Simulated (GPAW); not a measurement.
LaAs, 2 atoms in the cell. The structure is cubic, space group Fm-3m (No. 225). The conventional cell has a = 6.151 Å, b = 6.151 Å, c = 6.151 Å, α = 90.00°, β = 90.00°, γ = 90.00°. La (site symmetry m-3m) has 6 As at 3.08 Å as nearest neighbours. As (site symmetry m-3m) is surrounded by 6 La at 3.08 Å. 

- Program: GPAW 26.7.0
- Task: single point
- Functional: PBE
- Potentials or basis: GPAW PAW data sets (gpaw-data 1.2.1)
- Cutoff: 800 eV
- Basis: pw
- k mesh: 8 × 8 × 8
- Occupations: gaussian, width 0.05 eV
- Spin: no spin polarisation
- Maxiter: 150

Potentials or basis: GPAW PAW data sets (gpaw-data 1.2.1), pw.

Run with:

```console
$ OMP_NUM_THREADS=1 python run.py
```

Hardware: 1 thread of AMD EPYC 7R43 64-Core Processor (Zen 3), on a shared host.

Question: Estimate the wall time of this run.

Answer: It took 44 s on 1 thread of AMD EPYC 7R43 64-Core Processor (Zen 3) (shared host), peak memory 0.22 GiB. Counts: scf iterations 9, plane waves 3004, bands 20, k points 29.
